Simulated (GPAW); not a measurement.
# GaAs (P6_3mc) in GPAW: further runs, part 2 of 2

GPAW 26.7.0.

## (5) Band structure, PBE

The input, run.py:

```python
from ase.dft.bandgap import bandgap
from ase.io import read, write
from gpaw import GPAW

atoms = read('GaAs.xyz')

calc = GPAW(mode='lcao',
            h=0.2,
            basis='sz(dzp)',
            xc='PBE',
            kpts={'size': (6, 6, 3), 'gamma': True},
            occupations={'name': 'fermi-dirac', 'width': 0.05},
            convergence={'density': 1e-05, 'energy': 1e-05},
            maxiter=150,
            txt='gpaw.txt')
atoms.calc = calc
energy = atoms.get_potential_energy()
forces = atoms.get_forces()
calc.write('gs.gpw')
write('result.traj', atoms)
print(f'Energy: {energy:.6f} eV')
print('Forces (eV/A):')
print(forces.round(4))
print('Fermi level:', round(calc.get_fermi_level(), 4), 'eV')
print(f'Gap: {bandgap(calc)[0]:.4f} eV, direct: {bandgap(calc, direct=True)[0]:.4f} eV')

path = atoms.cell.bandpath('GMKGALHA,LM,KH', npoints=100, eps=1e-4)
bs_calc = calc.fixed_density(kpts=path, symmetry='off', txt='bands.txt')
bs = bs_calc.band_structure()
bs.write('bs.json')
print(f'Gap on the path: {bandgap(bs_calc)[0]:.4f} eV')
```

The input, GaAs.xyz:

```xyz
4
Lattice="3.9935904432 0.0000000000 0.0000000000 -1.9967952216 3.4585507761 0.0000000000 0.0000000000 0.0000000000 6.5861091900" Properties=species:S:1:pos:R:3 pbc="T T T"
As     1.9967952218      1.1528502586      5.7563641512
As    -0.0000000002      2.3057005175      2.4633095562
Ga     1.9967952218      1.1528502586      3.2929498759
Ga    -0.0000000002      2.3057005175      6.5860044709
```

Potentials or basis: GPAW PAW data sets (gpaw-data 1.2.1), lcao:sz(dzp).

Run with:

```
$ OMP_NUM_THREADS=1 python run.py
```

gpaw.txt:

```text
__  _  _
 | _ |_)|_||  |
 |__||  | ||/\| - 26.7.0

Input parameters:
  mode=LCAO(),
  basis={'default': 'sz(dzp)'},
  convergence={'density': 1e-05, 'energy': 1e-05},
  h=0.2,
  kpts=MonkhorstPack(size=(6, 6, 3), gamma=True),
  maxiter=150,
  occupations=Occupations(name='fermi-dirac', width=0.05),
  xc=XC(name='PBE')

        Ga
            As

            Ga
        As

Atoms  # Å, Bohr magnetons
|   | symbol |         x |        y |        z |    initial magnetic moments |
|---|--------|-----------|----------|----------|-----------------------------|
| 0 |     As |  1.996795 | 1.152850 | 5.756364 | ( 0.0000,  0.0000,  0.0000) |
| 1 |     As | -0.000000 | 2.305701 | 2.463310 | ( 0.0000,  0.0000,  0.0000) |
| 2 |     Ga |  1.996795 | 1.152850 | 3.292950 | ( 0.0000,  0.0000,  0.0000) |
| 3 |     Ga | -0.000000 | 2.305701 | 6.586004 | ( 0.0000,  0.0000,  0.0000) |

Unit cell  # Å
| periodic |         x |        y |        z |  lengths |     angles |
|----------|-----------|----------|----------|----------|------------|
|      yes |  3.993590 | 0.000000 | 0.000000 | 3.993590 |  90.000000 |
|      yes | -1.996795 | 3.458551 | 0.000000 | 3.993590 |  90.000000 |
|      yes |  0.000000 | 0.000000 | 6.586109 | 6.586109 | 120.000000 |

Number of symmetries: 6
Symmetry operations  # r_c * U_cc + t_c -> r_c
|   | kind |            matrix            |
|---|------|------------------------------|
| 0 |  σ   |  1, 1, 0,  0,-1, 0,  0, 0, 1 |
| 1 |  E   |  1, 0, 0,  0, 1, 0,  0, 0, 1 |
| 2 |  C3  |  0, 1, 0, -1,-1, 0,  0, 0, 1 |
| 3 |  σ   |  0,-1, 0, -1, 0, 0,  0, 0, 1 |
| 4 |  σ   | -1, 0, 0,  1, 1, 0,  0, 0, 1 |
| 5 |  C3  | -1,-1, 0,  1, 0, 0,  0, 0, 1 |

BZ-sampling:
  Number of BZ points: 108
  Number of IBZ points: 17

  Monkhorst-Pack size: [6, 6, 3]
  Monkhorst-Pack shift: [0.08333333333333333, 0.08333333333333333, 0.0]

K-points  # in reciprocal-cell coordinates
|     |                                coordinates |     weight |
|-----|--------------------------------------------|------------|
|   0 | (  0.00000000,   0.00000000,   0.00000000) | 0.00925926 |
|   1 | (  0.00000000,   0.00000000,   0.33333333) | 0.01851852 |
|   2 | (  0.16666667,   0.00000000,  -0.33333333) | 0.05555556 |
|   3 | (  0.16666667,   0.00000000,   0.00000000) | 0.05555556 |
|   4 | (  0.16666667,   0.00000000,   0.33333333) | 0.05555556 |
|   5 | (  0.33333333,  -0.16666667,   0.00000000) | 0.05555556 |
|   6 | (  0.33333333,  -0.16666667,   0.33333333) | 0.11111111 |
|   7 | (  0.33333333,   0.00000000,  -0.33333333) | 0.05555556 |
|   8 | (  0.33333333,   0.00000000,   0.00000000) | 0.05555556 |
|   9 | (  0.33333333,   0.00000000,   0.33333333) | 0.05555556 |
| ... |                                            |            |
|  16 | (  0.50000000,   0.50000000,   0.33333333) | 0.05555556 |

basis functions: 16
[... 241 lines left out ...]

    LCAO basis set for Ga:
      Name: sz(dzp)
      File: <dir>
      Number of radial functions: 2
      Number of spherical harmonics: 4
        l=0, rc=7.2656 Bohr: 4s-sz confined orbital
        l=1, rc=10.3438 Bohr: 4p-sz confined orbital
      Number of RI-basis functions 0

Reference energy: -228775.290258  # eV

eigensolver:
  <gpaw.new.lcao.eigensolver.LCAOEigensolver object>
density mixing:
  MSR1-Mixer
  Pratt-step length: 0.05
  Maximum mixing coefficient: 0.75
  Old densities: 10
  SVD Regularization: 0.005
  Good broyden scale: 1.0
  Trust region scale: 1.0
  Backstep threshold: 4.0
  History deletion threshold: 6.0
  Fourier metric: weight=20.0, sigma=0.015

occupation numbers:
  Fermi-Dirac:
    width: 0.0500  # eV

FastPoissonSolver using
    Stencil: 8*3+1=25 point O(h^6) finite-difference Laplacian
    FFT axes: [np.int64(0), np.int64(1), np.int64(2)]
    FST axes: []

xc functional:
  name: PBE with 2 nearest neighbor stencil
interpolation: tri-quintic # 5. degree polynomial

convergence criteria:
- Maximum integral of absolute [dens]ity change: 1e-05 electrons / valence electron
- Maximum [total energy] change in last 3 cyles: 1e-05 eV / valence electron
- Maximum integral of absolute [eigenst]ate change: 4e-08 eV^2 / valence electron
maximum number of iterations: 150

SCF iterations
|iter     | |      energy | eigst |  dens |
|---------|-|-------------|-------|-------|
|iter:   1| |  -15.075258 |      c|       |
|iter:   2| |  -15.055405 |      c| -1.03 |
|iter:   3| |  -14.948948 |      c| -1.06 |
|iter:   4| |  -14.945953 |      c| -1.65 |
|iter:   5| |  -14.945869 |      c| -2.33 |
|iter:   6| |  -14.945868c|      c| -3.53 |
|iter:   7| |  -14.945868c|      c| -4.11 |
|iter:   8| |  -14.945868c|      c| -5.84c|

Converged in 8 steps
Energy contributions relative to reference atoms: (reference = -228775.290258)

Energy contributions:
  Kinetic:          31.408507
  Coulomb:         -27.000813
  Zero:              0.085050
  External:          0.000000
  Xc:              -19.438524
  Entropy:          -0.000175
  Spinorbit:         0.000000
  ----------------------------
  Free energy:     -14.945955
  Extrapolated:    -14.945868

dipole moment: (-0.000000, 0.000000, 20.999040)  # |e|*Ang

Fermi level: 4.972
Eigenvalues  # (at kpt = [0.000, 0.000, 0.000])
| band index |      eig [eV] | occ [0-2] |
|------------|---------------|-----------|
|          0 |        -8.088 |     2.000 |
|          1 |        -6.467 |     2.000 |
|          2 |        -1.863 |     2.000 |
|          3 |         3.496 |     2.000 |
|          4 |         3.496 |     2.000 |
|          5 |         4.568 |     1.999 |
|          6 |         4.734 |     1.983 |
|          7 |         4.734 |     1.983 |
|          8 |         5.174 |     0.035 |
|          9 |         5.763 |     0.000 |
|         10 |         8.836 |     0.000 |
|         11 |         8.837 |     0.000 |
|         12 |         9.162 |     0.000 |
|         13 |        11.322 |     0.000 |

Gap: 0.440 eV
Transition (v -> c):
  (s=0, k=0, n=7, [0.00, 0.00, 0.00]) -> (s=0, k=0, n=8, [0.00, 0.00, 0.00])
No difference between direct/indirect transitions

Forces  # eV/Ang
|        x |       y |        z |
|----------|---------|----------|
| -0.00000 | 0.00000 | -0.04917 |  # As   0
|  0.00000 | 0.00000 | -0.04917 |  # As   1
| -0.00000 | 0.00000 |  0.05121 |  # Ga   2
|  0.00000 | 0.00000 |  0.05121 |  # Ga   3

# Writing to gs.gpw (mode='')
```

stdout:

```text
Energy: -14.945868 eV
Forces (eV/A):
[[-0.      0.     -0.0492]
 [ 0.      0.     -0.0492]
 [-0.      0.      0.0512]
 [ 0.      0.      0.0512]]
Fermi level: 4.9722 eV
Gap: 0.4400 eV, direct: 0.4400 eV
Gap on the path: 0.4400 eV
```

bands.txt:

```text
convergence criteria:
- Maximum integral of absolute [eigenst]ate change: 4e-08 eV^2 / valence electron
maximum number of iterations: 150

SCF iterations
|iter     | |      energy | eigst |  dens |
|---------|-|-------------|-------|-------|
|iter:   1| |             |      c|       |
[... 100 lines left out ...]
         [0.5       , 0.        , 0.0625    ],
         [0.5       , 0.        , 0.        ],
         [0.33333333, 0.33333333, 0.        ],
         [0.33333333, 0.33333333, 0.07142857],
         [0.33333333, 0.33333333, 0.14285714],
         [0.33333333, 0.33333333, 0.21428571],
         [0.33333333, 0.33333333, 0.28571429],
         [0.33333333, 0.33333333, 0.35714286],
         [0.33333333, 0.33333333, 0.42857143],
         [0.33333333, 0.33333333, 0.5       ]])),
  maxiter=150,
  occupations=Occupations(name='fermi-dirac', width=0.05),
  symmetry=Symmetry(point_group=False, time_reversal=False),
  xc=XC(name='PBE')
```

These settings aren't checked as converged: the numbers below hold their error.

Results:

```yaml
Free_energy: -14.9460 eV
Largest_force: 0.051 eV/Å
Band_gap_on_the_k_mesh: 0.44 eV, direct
Band_gap_along_the_path: 0.44 eV, direct
```

Caveat: the real-space grid adds noise to forces; the basis of atomic orbitals isn't converged, which shifts pressures, moduli and gaps.

## (6) Overview

| task | level | potentials or basis | spin | band path | band points | spin axis theta (degrees) | spin axis phi (degrees) | soc after scf | gap on the mesh (eV) | pressure (GPa) | largest force (eV/Å) |
| --- | --- | --- | --- | --- | --- | --- | --- | --- | --- | --- | --- |
| equation of state | vdW-DF2 | GPAW PAW data sets (gpaw-data 1.2.1), pw | off | - | - | - | - | - | - | - | - |
| band structure | BP86 | PAW data sets generated in the run's folder for this functional, pw | SOC, no magnetisation | GMKGALHA,LM,KH | 60 | 0 | 0 | second variation | 0.33 | 4.0 | 0.02 |
| band structure | revPBE | the program's PAW data sets (release 1.2.1) made for this functional, pw | SOC, no magnetisation | GMKGALHA,LM,KH | 100 | 0 | 0 | second variation | 0.50 | 5.2 | 0.03 |

Alike in all rows: cell as given; k mesh 6 × 6 × 3; cutoff (eV) 600; smearing fermi-dirac 0.05 eV.

Caveats: spin-orbit coupling was added after a scalar SCF, so levels and gaps hold it while energy, forces, pressure and moments don't (some runs); this program's spin-orbit splittings come out too wide for heavy elements (some runs); the PAW data sets were made with another functional, which shifts forces and pressure a little (some runs).

Total energies depend on the potentials used, so only differences within one code and one set of settings carry meaning.
